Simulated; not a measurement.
Input of a run:

Contents of input.yaml:

```yaml
crystal:
  lattice:
    - [3.053, 0.0, 0.0]
    - [0.0, 3.053, 0.0]
    - [0.0, 0.0, 3.389]
  atoms:
    - { symbol: Ta, position: [0.52495, 0.494466, 0.498444] }
    - { symbol: Ru, position: [0.001393, -0.020663, -0.008007], spin: 1.0, spin_axis: [0.0, 0.0, 1.0] }
hamiltonian:
  xc: blyp
  pseudopotentials: { kind: paw_fr }
magnetization:
  noncollinear: true
  spin_orbit: true
kpoints:
  mp_grid: { grid: [7, 7, 6] }
scf:
  occupations: { method: fermi_dirac, width: 0.05 }
output:
  forces: true
  stress: true
  eigenvalues: true
  efg: {}
```

Potentials or basis: built-in PAW.

The run is started by

```console
$ dft run input.yaml --threads 1 --pin off --max-ram 2560MiB --backend cpu --events-out ev --progress --plain --runs-dir out
```

Question: Predict the largest force.

Answer: 0.456 eV/Å.

Question: What does it give for the pressure?

Answer: 12.5 GPa.

Forces in eV/Å, atoms in the order of the input:
```
Ta  -0.372 -0.252 -0.080
Ru   0.372  0.252  0.080
```

Caveat: the PAW data sets come from PBE, with cores solved anew for the run's functional, which leaves a small shift of forces and pressure; the starting moments weren't kept; the thresholds are loose for stress.

Cost: the run behind this (2 atoms in its input) took 3.1 min of wall time on one thread of Arm Neoverse V1, with a peak memory of 0.94 GiB. The host was shared, so the time is rough. The program was a development build.
